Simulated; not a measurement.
## LuB2Os3 with scf.algorithm, scf.occupations.method, scf.occupations.width changed

All numbers are calculated (PBE, no spin polarisation, no spin-orbit coupling; PAW set soft_2, 420 eV, k-mesh 9×9×10), not measured. These are the settings of the reference run.

Cell:

```
CELL_PARAMETERS angstrom
5.51939 0.00000 0.00000
-2.75969 4.77993 0.00000
0.00000 0.00000 3.02576
ATOMIC_POSITIONS crystal
Lu 0.00000 0.00000 0.00000
B 0.33333 0.66667 0.00000
B 0.66667 0.33333 0.00000
Os 0.50000 0.00000 0.50000
Os 0.50000 0.50000 0.50000
Os 0.00000 0.50000 0.50000
```

The reference run of this cell is solved again as a single point with these keys changed:

| key | reference run | changed run |
| --- | --- | --- |
| scf.algorithm | not typed | direct_min |
| scf.occupations.method | gaussian | fermi_dirac |
| scf.occupations.width | 0.05 | 0.005 |

Does this change matter?



| quantity | reference run | changed run |
| --- | --- | --- |
| energy, changed less reference (meV an atom) | 0 | 0.0 |
| pressure (GPa) | 0.0 | 0.0 |
| largest force (eV/Å) | 0.00 | 0.00 |
| gap on the mesh (eV) | 0.00 | 0.00 |

The results hardly move, so these settings together matter little here. It took 7 iterations from the trained starting density.

Caveats: a single point, atoms not relaxed again.

Time and hardware: of two timed runs behind this (inputs of 6 atoms), the shorter took 9.5 s of wall time and the longer 18 s, on 8 threads of Arm Neoverse V2. Of these: PBE cell relaxation, 18 s. Launch command: `dft run input.yaml --threads 8 --pin off --max-ram 14336MiB --backend cpu --events-out ev --progress --plain --runs-dir out`. The hosts were shared, and the program was a development build.
